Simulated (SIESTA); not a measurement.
Runs of SIESTA 5.4.2 on Sn2Ir. Symmetry: Fm-3m, No. 225, cubic system. Conventional cell: a = 6.338 Å, b = 6.338 Å, c = 6.338 Å, α = 90.00°, β = 90.00°, γ = 90.00°. Ir (site symmetry m-3m) has 8 Sn at 2.74 Å as nearest neighbours. Around Sn (site symmetry -43m) lie 4 Ir at 2.74 Å. 

| potentials or basis | gap on the mesh (eV) | pressure (GPa) | relaxed volume (Å³/atom) |
| --- | --- | --- | --- |
| PseudoDojo 0.5 standard (PBE files), DZP (energy shift 0.003 Ry; two zetas on semicore shells) | none | 0.0 | 22.70 |
| SPMS 1.0 (PBE files) or PseudoDojo by element, DZP (energy shift 0.003 Ry; two zetas on semicore shells) | none | 0.0 | 22.87 |
| PseudoDojo 0.4 stringent (PBE files), DZP (energy shift 0.003 Ry; two zetas on semicore shells) | none | 0.0 | 21.69 |
| SG15 1.2 (PBE files) or PseudoDojo by element, DZP (energy shift 0.003 Ry; two zetas on semicore shells) | none | 0.0 | 22.72 |
| PseudoDojo 0.4 standard (PBE files), DZP (energy shift 0.003 Ry; two zetas on semicore shells) | none | 0.0 | 22.70 |
| unnamed-code NC with PseudoDojo 0.4 standard (PBE files), DZP (energy shift 0.003 Ry; two zetas on semicore shells) | none | 0.0 | (a) |

Alike in all rows: task relaxation of cell and atoms; level PBE; no spin polarisation; cell relaxed; k mesh 5 × 5 × 5; smearing fermi-dirac 0.05 eV; grid cutoff 800 Ry; energy shift 0.003 Ry.

**Question.** Fill in the values left out.

**Answer.** (a) 22.73.

Caveats: the basis of atomic orbitals isn't converged, which shifts pressures, moduli and gaps; short orbitals over semicore shells can move pressures by several GPa (some runs); the valence orbitals were made in a potential fitted to the semicore shell under them, which widens gaps by tenths of an eV or more (some runs).

A k mesh can miss the band edges, and the runs leave out spin-orbit coupling on Ir, Sn.

A gap of «none» marks a metal or a gap under the smearing width.

The runs don't all hold the same shells in valence.

Cost: 6 timed runs behind this (PBE cell relaxation; inputs of 3 atoms) took 2.8 to 3.2 min of wall time each (median 3.1 min), on one thread of Intel Xeon 6975P-C (Granite Rapids). Launch command of the longest: `siesta < Sn2Ir.fdf > Sn2Ir.out 2>&1`. The hosts were shared with other jobs, which can slow a run.
